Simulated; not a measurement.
## Settings and field gradients in Ti₆Sn₅

Cell: a structure deposited in the COD.

```cif
data_Ti6Sn5
_symmetry_space_group_name_H-M 'P6_3/mmc'
_symmetry_Int_Tables_number 194
_cell_length_a 9.2200
_cell_length_b 9.2200
_cell_length_c 5.6900
_cell_angle_alpha 90.000
_cell_angle_beta 90.000
_cell_angle_gamma 120.000
loop_
_atom_site_label
_atom_site_type_symbol
_atom_site_symmetry_multiplicity
_atom_site_Wyckoff_symbol
_atom_site_fract_x
_atom_site_fract_y
_atom_site_fract_z
Ti1 Ti 6 h 0.1650 0.3300 0.2500
Ti7 Ti 6 g 0.5000 0.0000 0.0000
Sn13 Sn 2 c 0.3333 0.6667 0.2500
Sn15 Sn 2 a 0.0000 0.0000 0.0000
Sn17 Sn 6 h 0.7950 0.5900 0.2500
```

One atom of each set is listed.

Reference run. All values are calculated (DFT, PBE, plane waves and PAW, scalar-relativistic, 420 eV cutoff, Γ-centred 4×4×6 k-points, Fermi–Dirac smearing 0.05 eV), not measured.

It gives V_zz (10²¹ V/m²) Sn13 26.8 (η 0.00), Ti7 4.33 (η 0.04), among others. Each of these runs changes the input as listed (caps on SCF iterations aside):

A. basis.xc_grid: not typed → 1; accuracy: not typed → low
B. kpoints.mp_grid.grid: [4, 4, 6] → [1, 1, 2]; crystal.symmetry: not typed → {detect: false}; hamiltonian.xc: pbe → lda

(1) How does each run end, and how far do the gradients move?

## Answers

(1) 

```json
{"run": "A", "Sn13 V_zz (η)": "26.8 (0.00)", "Ti7 V_zz (η)": "4.33 (0.04)", "largest change of a gradient tensor, all atoms": "0.00", "note": "converged"}
{"run": "B", "Sn13 V_zz (η)": "25.6 (0.00)", "Ti7 V_zz (η)": "4.56 (0.74)", "largest change of a gradient tensor, all atoms": "11.42", "note": "converged; another functional; mesh coarser than the reference's"}
```

Run B moves them most, on Sn15 (V_zz from 11.00 to 22.4).

Run B changes kpoints.mp_grid.grid, hamiltonian.xc together, so the table can't tell their shares apart.

On the reference run: The largest force is 1.5 eV/Å, so the atoms aren't at the calculated equilibrium and relaxing them would move these values. With no gap above 0.1 eV, as in a metal, the gradients can converge slowly in k. Without spin–orbit coupling (the program notes it for Sn) the gradients can shift by some per cent, and by up to a factor of two, as the program warns.

Timing: 3 timed runs behind this (inputs of 22 atoms) took 8.7 to 35 s of wall time each, on one thread of AMD EPYC 9R45 (Zen 5). Launch command: `dft run input.yaml --threads 1 --pin off --max-ram 3072MiB --backend cpu --events-out ev --progress --plain --runs-dir out`. The hosts were shared, and the program was a development build.
